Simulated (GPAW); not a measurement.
A run of GPAW 26.7.0 is set up as follows.

File run.py:

```python
from ase import Atoms
from ase.dft.bandgap import bandgap
from ase.io import write
from gpaw import GPAW, PW

atoms = Atoms(['I', 'I', 'Cu', 'Cu'],
              cell=[[4.31, 0.0, 0.0],
                    [-2.155, 3.7325694903, 0.0],
                    [0.0, 0.0, 7.09]],
              scaled_positions=[[0.6666666667, 0.3333333333, 0.885],
                                [0.3333333333, 0.6666666667, 0.385],
                                [0.6666666667, 0.3333333333, 0.5],
                                [0.3333333333, 0.6666666667, 0.0]],
              pbc=True)

calc = GPAW(mode=PW(600),
            xc='TB09',
            kpts={'size': (6, 6, 4), 'gamma': True},
            occupations={'name': 'fermi-dirac', 'width': 0.05},
            nbands=34,
            convergence={'density': 1e-05, 'energy': 1e-05},
            eigensolver='cg',
            maxiter=150,
            txt='gpaw.txt')
atoms.calc = calc
energy = atoms.get_potential_energy()
calc.write('gs.gpw')
write('result.traj', atoms)
print('Fermi level:', round(calc.get_fermi_level(), 4), 'eV')
print(f'Gap: {bandgap(calc)[0]:.4f} eV, direct: {bandgap(calc, direct=True)[0]:.4f} eV')
```

Potentials or basis: GPAW PAW data sets for LDA (gpaw-data 1.2.1), pw.

Command:

```console
$ OMP_NUM_THREADS=1 python run.py
```

Task: Estimate the band gap on the k mesh.

Result: 2.15 eV, direct.

Caveat: a model potential gives levels but no total energy; spin-orbit coupling is left out, which moves the levels of the heavy elements.

Timing: a run of the TB-mBJ single point behind this (4 atoms in its input) took 11 min of wall time on one thread of AMD EPYC 7571. The host was shared with other jobs.
